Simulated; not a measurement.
# CsI: projected density of states with rPW86-PBE+rVV10

CsI:

```
Cs I
1.0
     4.56670    0.00000    0.00000
     0.00000    4.56670    0.00000
     0.00000    0.00000    4.56670
Cs I
1 1
Cartesian
  0.0030 -0.0096 -0.0107
  2.2889 2.2948 2.2835
```

The cell isn't the ideal one: atoms moved at random, drawn with an rms of 0.02 Å.

```yaml
Program: an electronic-structure code
Task: projected density of states
Functional: rPW86-PBE
Dispersion: rVV10
Potentials_or_basis: all-electron PAW datasets made for the crystal
Cutoff: 180 eV (chosen from the basis error)
k_mesh: 6 × 6 × 6
Occupations: gaussian, width 0.05 eV
Spin: no spin polarisation
```

- Pressure: -0.3 GPa
- Largest force: 0.023 eV/Å
- Band gap on the k mesh: 3.58 eV, indirect (least direct gap 3.66 eV)
- Band gap along the path: 3.58 eV, indirect (least direct gap 3.66 eV)

Forces on the atoms (eV/Å):
```
Cs   0.002  0.020  0.011
I   -0.003 -0.020 -0.010
```

Levels at the corners of the path, in eV from the valence-band top:
```
point  band 4  band 5  band 6  band 7  band 8  band 9  band 10  band 11  band 12
    Γ   -6.99   -6.99   -0.09   -0.09   -0.09    3.58     3.95     3.95     7.69
    X   -6.92   -6.92   -1.63   -0.25   -0.25    4.95     6.27     6.52     6.54
    M   -7.38   -6.88   -0.87   -0.87    0.00    3.99     4.73     5.96     5.96
    Γ   -6.99   -6.99   -0.09   -0.09   -0.09    3.58     3.95     3.95     7.69
    R   -7.26   -7.26   -1.35   -1.35   -1.35    6.97     6.98     6.98     7.76
    X   -6.92   -6.92   -1.63   -0.25   -0.25    4.95     6.27     6.52     6.54
```

States per cell in windows of 0.5 eV (zero at the valence-band top; states under -8 eV left out):
| from (eV) | total | Cs1 p | I2 p | Cs1 d | I2 d | I2 s | Cs1 s |
| --- | --- | --- | --- | --- | --- | --- | --- |
| -8.0 | 0.00 | 0.00 | 0.00 | 0.00 | 0.00 | 0.00 | 0.00 |
| -7.5 | 4.46 | 3.35 | 0.02 | 0.00 | 0.00 | 0.03 | 0.00 |
| -7.0 | 1.54 | 1.20 | 0.00 | 0.00 | 0.00 | 0.01 | 0.00 |
| -6.5 | 0.00 | 0.00 | 0.00 | 0.00 | 0.00 | 0.00 | 0.00 |
| -6.0 | 0.00 | 0.00 | 0.00 | 0.00 | 0.00 | 0.00 | 0.00 |
| -5.5 | 0.00 | 0.00 | 0.00 | 0.00 | 0.00 | 0.00 | 0.00 |
| -5.0 | 0.00 | 0.00 | 0.00 | 0.00 | 0.00 | 0.00 | 0.00 |
| -4.5 | 0.00 | 0.00 | 0.00 | 0.00 | 0.00 | 0.00 | 0.00 |
| -4.0 | 0.00 | 0.00 | 0.00 | 0.00 | 0.00 | 0.00 | 0.00 |
| -3.5 | 0.00 | 0.00 | 0.00 | 0.00 | 0.00 | 0.00 | 0.00 |
| -3.0 | 0.00 | 0.00 | 0.00 | 0.00 | 0.00 | 0.00 | 0.00 |
| -2.5 | 0.00 | 0.00 | 0.00 | 0.00 | 0.00 | 0.00 | 0.00 |
| -2.0 | 0.01 | 0.00 | 0.00 | 0.00 | 0.00 | 0.00 | 0.00 |
| -1.5 | 1.56 | 0.04 | 0.78 | 0.01 | 0.00 | 0.00 | 0.01 |
| -1.0 | 2.10 | 0.05 | 1.12 | 0.01 | 0.00 | 0.00 | 0.00 |
| -0.5 | 2.31 | 0.03 | 1.38 | 0.01 | 0.00 | 0.00 | 0.00 |
| 0.0 | 0.02 | 0.00 | 0.01 | 0.00 | 0.00 | 0.00 | 0.00 |
| 0.5 | 0.00 | 0.00 | 0.00 | 0.00 | 0.00 | 0.00 | 0.00 |
| 1.0 | 0.00 | 0.00 | 0.00 | 0.00 | 0.00 | 0.00 | 0.00 |
| 1.5 | 0.00 | 0.00 | 0.00 | 0.00 | 0.00 | 0.00 | 0.00 |
| 2.0 | 0.00 | 0.00 | 0.00 | 0.00 | 0.00 | 0.00 | 0.00 |
| 2.5 | 0.00 | 0.00 | 0.00 | 0.00 | 0.00 | 0.00 | 0.00 |
| 3.0 | 0.00 | 0.00 | 0.00 | 0.00 | 0.00 | 0.00 | 0.00 |
| 3.5 | 0.01 | 0.00 | 0.00 | 0.00 | 0.00 | 0.00 | 0.00 |
| 4.0 | 0.25 | 0.00 | 0.00 | 0.03 | 0.01 | 0.01 | 0.01 |
| 4.5 | 1.31 | 0.02 | 0.03 | 0.17 | 0.03 | 0.01 | 0.03 |
| 5.0 | 1.71 | 0.03 | 0.05 | 0.21 | 0.05 | 0.05 | 0.03 |
| 5.5 | 1.25 | 0.03 | 0.05 | 0.17 | 0.04 | 0.03 | 0.01 |
| 6.0 | 1.66 | 0.05 | 0.05 | 0.27 | 0.07 | 0.01 | 0.01 |
| 6.5 | 1.24 | 0.02 | 0.07 | 0.21 | 0.06 | 0.00 | 0.01 |
| 7.0 | 0.55 | 0.00 | 0.04 | 0.11 | 0.02 | 0.00 | 0.00 |
| 7.5 | 0.02 | 0.00 | 0.00 | 0.01 | 0.00 | 0.00 | 0.00 |

Run time: 25 s on 1 thread of Intel(R) Xeon(R) 6975P-C (Granite Rapids) (shared host), peak memory 0.83 GiB.

Caveat: the program warned that the printed levels may be off, so bands, gaps and densities of states are rough; spin-orbit coupling is left out, which moves the levels of the heavy elements.
